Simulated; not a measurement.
The cell of BiSe is invented: random cell by space group and Wyckoff sites (P6/mmm, No. 191). Its size is a rough estimate.

```xyz
4
Lattice="5.0541 0.0000 0.0000 -2.5271 4.3770 0.0000 0.0000 0.0000 5.2035" Properties=species:S:1:pos:R:3 pbc="T T T"
Bi    0.0000    2.9180    2.6018
Bi    2.5271    1.4590    2.6018
Se    0.0000    2.9180    0.0000
Se    2.5271    1.4590    0.0000
```

These are results of an electronic-structure code, DFT PBE, scalar-relativistic, plane waves, PAW, not measurements. Cutoff 420 eV, Gaussian smearing, Γ-centred meshes. Cell and atoms relax first on a coarse mesh and then on a finer one. In between, the cell is made exact in the group found at 0.06 Å. In metals the finer mesh still leaves noise of several meV/atom or more. The steps can't lower the symmetry of their start. No spin polarisation.

A guess keeps its type if space group and coordination stay and the shape of the cell changes little (axis ratios within about 15 %, angles within 6°); the volume may change.

**Question.** Does it keep its structure type, or change into something else?

**Answer.** It keeps its type. The symmetry stays P6/mmm (No. 191). The volume per atom grows by 28.4 %, from 28.8 to 36.9 Å³. The shortest distance goes from 2.60 Å (Bi–Se) to 2.93 Å (Bi–Se). The ratio c/a of the conventional cell changes by a factor of 1.06. Counting neighbours within 15 % of an atom's shortest distance, the start has Bi 5, Se 5 and the end Bi 5, Se 5.

The last run used a 12×12×8 mesh (in the run's order of axes) for its 4-atom cell and Gaussian smearing of 0.10 eV. These runs have no spin–orbit coupling, which can matter for Bi. Symmetry constrained the relaxation, so the result can be a saddle point. Another cell of BiSe relaxed alike, in Fm-3m (a cell as deposited in COD), lies 0.32 eV/atom lower, so this cell isn't the stable form at this level.

Wall time of the runs, where recorded: PBE single point (4 atoms), 2.2 s; PBE cell relaxation (3 runs, 2 to 4 atoms), 13 to 62 s each. They ran on one thread of Intel Xeon 6975P-C (Granite Rapids). Launch command: `dft run input.yaml --threads 1 --pin off --max-ram 2560MiB --backend cpu --events-out ev --progress --plain --runs-dir out`. This isn't a like-for-like benchmark. The hosts were shared, so the times are rough. The program was a development build.
